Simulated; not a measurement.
## Field gradients at the nuclei in YPO4

The cell is a structure deposited in the COD, ions relaxed with PBE at fixed cell.

```xyz
12
Lattice="-3.4474 3.4474 3.0138 3.4474 -3.4474 3.0138 3.4474 3.4474 -3.0138" Properties=species:S:1:pos:R:3 pbc="T T T"
Y     0.0000    3.4473    1.5069
Y     0.0000    0.0000    0.0000
P     0.0000    0.0000    3.0138
P     3.4473    0.0000    1.5069
O     3.4474    2.2353   -0.9670
O     4.6594    0.0000    0.5399
O     0.0000    1.2121    2.0468
O     2.2353    0.0000    0.5399
O     3.4473    1.2121    2.4739
O     1.2121    0.0000    3.9808
O     3.4473   -1.2121    2.4739
O     2.2353    3.4474    0.9670
```

Atoms are numbered from 1 in the order listed; like atoms form one site, named after its first atom.

Method: Kohn–Sham DFT, PBE, plane waves and PAW, scalar-relativistic, 420 eV cutoff, Γ-centred 5×5×5 k-points, Fermi–Dirac smearing 0.02 eV.

Conventions: |V_zz| ≥ |V_yy| ≥ |V_xx|, η = (V_xx − V_yy)/V_zz, C_Q = eQV_zz/h. Directions are in the Cartesian axes of the cell vectors above, for the atom listed; none is given where the gradient is under 0.02 or η is above 0.95.

```
site  first atom                        first shell  V_zz (10²¹ V/m²)     η  direction of V_zz (x, y, z)
   Y           1                 8 O at 2.30–2.38 Å             -2.47  0.00               0.00 0.00 1.00
   P           3                      4 O at 1.55 Å             -0.68  0.00               0.00 0.00 1.00
   O           5  1 P at 1.55 Å, 2 Y at 2.30–2.38 Å              9.11  0.18               0.00 0.74 0.67
```

An axis of threefold or higher order runs through Y and P, so V_zz lies along it and η is zero. At O V_zz points along its shortest bond, to P (within 4°).

Without spin–orbit coupling (the program notes it for Y) the gradients can shift by some per cent, and by up to a factor of two, as the program warns.

A run of the calculation behind this (12 atoms in its input) needed 33 s of wall time on one thread of Arm Neoverse V1. The command was `dft run input.yaml --threads 1 --pin off --max-ram 2560MiB --backend cpu --events-out ev --progress --plain --runs-dir out`. The host was shared, and the program was a development build.
